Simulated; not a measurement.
**Calculated Sr-87 NMR of the central transition for SrAl2SiN2O3**

Cell: a Materials Project structure (computed, not necessarily an observed phase), taken as it stands.

Space group P2_12_12_1 (No. 19); a = 4.9796, b = 8.1287, c = 11.4330 Å.

| site | Wyckoff | site symmetry | x | y | z |
| --- | --- | --- | --- | --- | --- |
| Sr | 4a | 1 | 0.5112 | 0.0407 | 0.1624 |
| Al5 | 4a | 1 | 0.4996 | 0.6637 | 0.6613 |
| Al7 | 4a | 1 | 0.9889 | 0.5283 | 0.5428 |
| Si | 4a | 1 | 0.9942 | 0.7017 | 0.0746 |
| N17 | 4a | 1 | 0.2942 | 0.1574 | 0.5067 |
| N19 | 4a | 1 | 0.3355 | 0.4818 | 0.5936 |
| O25 | 4a | 1 | 0.6487 | 0.3689 | 0.1679 |
| O28 | 4a | 1 | 0.1254 | 0.2913 | 0.3038 |
| O30 | 4a | 1 | 0.0439 | 0.1522 | 0.0833 |

One atom of each set is listed.

Computed with an electronic-structure code: DFT, r2SCAN, plane waves and PAW, scalar-relativistic, 500 eV cutoff, Γ-centred 5×3×2 k-points, Fermi–Dirac smearing 0.02 eV.

Sr-87 has I = 9/2 and Q = 305.0 mb (Pyykkö 2018); at 7.05 T its Larmor frequency is ν₀ = 13.1 MHz. Only the quadrupole interaction is simulated: positions count from each site's isotropic chemical shift, and shift anisotropy, dipolar and J coupling are left out.

Q: Give C_Q, η, the quadrupolar product P_Q = |C_Q|(1 + η²/3)^½, the second-order isotropic shift and the breadth of the pattern (static powder) for each Sr site.

A: 

```
site                             first shell  C_Q (MHz)     η  P_Q (MHz)  δ_QIS (ppm)  breadth (kHz)
  Sr  6 O at 2.52–3.23 Å, 3 N at 2.84–3.23 Å       31.6  0.70       34.1        -9490            907
```

δ_QIS = −(ν_Q²/30ν₀²)[I(I+1) − 3/4](1 + η²/3) × 10⁶ ppm with ν_Q = 3|C_Q|/[2I(2I−1)]; it falls as 1/B₀² in ppm, and the breadth as 1/B₀ in kHz.

The largest force is 0.3 eV/Å, so the atoms aren't at the calculated equilibrium and relaxing them would move these values. Without spin–orbit coupling (the program notes it for Sr) the gradients can shift by some per cent, and by up to a factor of two, as the program warns.

The run behind this (36 atoms in its input) needed 4.3 min on one thread of Arm Neoverse V2. The command was `dft run input.yaml --threads 1 --pin off --max-ram 2560MiB --backend cpu --events-out ev --progress --plain --runs-dir out`. The host was shared with other jobs. The program was a development build.
